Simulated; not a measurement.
# LaIrSi

The computed numbers are results of PBE, scalar-relativistic (no spin polarisation) in a plane-wave PAW code at 420 eV, Γ-centred 4×4×4 mesh, 0.05 eV Gaussian smearing; PAW files: the program's generated set soft_2.

```
La Si Ir
1.0
     6.42989    0.00000    0.00000
     0.00000    6.42989    0.00000
     0.00000    0.00000    6.42989
La Si Ir
4 4 4
Cartesian
  0.8733 0.8733 0.8733
  2.3416 5.5566 4.0883
  4.0883 2.3416 5.5566
  5.5566 4.0883 2.3416
  5.4046 5.4046 5.4046
  4.2403 1.0253 2.1896
  2.1896 4.2403 1.0253
  1.0253 2.1896 4.2403
  2.7321 2.7321 2.7321
  0.4828 3.6978 5.9471
  5.9471 0.4828 3.6978
  3.6978 5.9471 0.4828
```

The chain of runs began from a cell as deposited in COD, expanded in volume.

The run above is the reference. The same cell was run again with other input settings; several of them aren't fit for production, so the rows show the settings' effect and aren't properties of the material.

| keys changed | outcome | ΔE (meV/atom) | P (GPa) | gap on the mesh (eV) | cell moment (μB) | largest force component (eV/Å) | SCF iterations | rough core-seconds | new warnings |
| --- | --- | --- | --- | --- | --- | --- | --- | --- | --- |
| none (reference) | converged | 0.0 | 0.0 | metal | – | 0.007 | – | – | – |
| scf.convergence.dr2_threshold: 0.0001; kpoints.mp_grid.shift: [0.5, 0.5, 0.5] | converged | -4.2 | 0.0 | metal | – | 0.034 | 6 | 10 | force scf threshold loose; stress scf threshold loose |
| scf.occupations.width: 0.05 → null; scf.occupations.method: "gaussian" → "tetrahedron" | converged | -1.2 | 0.0 | metal | – | 0.007 | 7 | 27 | band table not solved further; tetrahedron derivatives may miss energy slope |
| hamiltonian.xc: "pbe" → "pbesol" | converged | – | -3.8 | metal | – | 0.048 | 7 | 21 | – |
| scf.initial_density.chi_scale: 0.0 | converged | 0.0 | 0.0 | metal | – | 0.007 | 9 | 40 | – |
| scf.n_extra_bands: 32 | converged | 0.0 | 0.0 | metal | – | 0.007 | 7 | 24 | – |

These changes also left energy (to 0.1 meV/atom), pressure, gap, moment and forces as in the reference: scf.occupations.method: "gaussian" → "fermi_dirac"; scf.occupations.width: 0.05 → 0.005 | scf.convergence.dr2_threshold: 1e-09.

ΔE is the energy with the smearing extrapolated to zero. It is left out where the change alters the Hamiltonian or the spin treatment. The varied runs start from atomic densities (corrected by the program's trained start where that serves), with the default search for lower states unless a row changes it.

(1) What happens with these changes: scf.initial_density.chi_scale: 0.0; basis.ecutwfc: 420 → "29.4 Ry"?

(2) What happens with these changes: kpoints.mp_grid.grid: [4, 4, 4] → [6, 6, 6]; scf.occupations.width: 0.05 → 0.001; scf.algorithm: "density_mixing"?

Answers:

(1) outcome converged, ΔE (meV/atom) 0.3, P (GPa) 0.0, gap on the mesh (eV) metal, largest force component (eV/Å) 0.007, SCF iterations 9, rough core-seconds 40, new warnings cutoff below recommended.

(2) outcome converged, ΔE (meV/atom) -3.5, P (GPa) 0.0, gap on the mesh (eV) metal, largest force component (eV/Å) 0.036, SCF iterations 7, rough core-seconds 90.

Changing scf.initial_density.chi_scale only steers the path to self-consistency, so the energy stays within 0.5 meV/atom.

Of the reference: These numbers lack spin–orbit coupling.

Hardware for the timed runs behind this: 4 threads of Arm Neoverse V1. The hosts were shared, and the program was a development build.
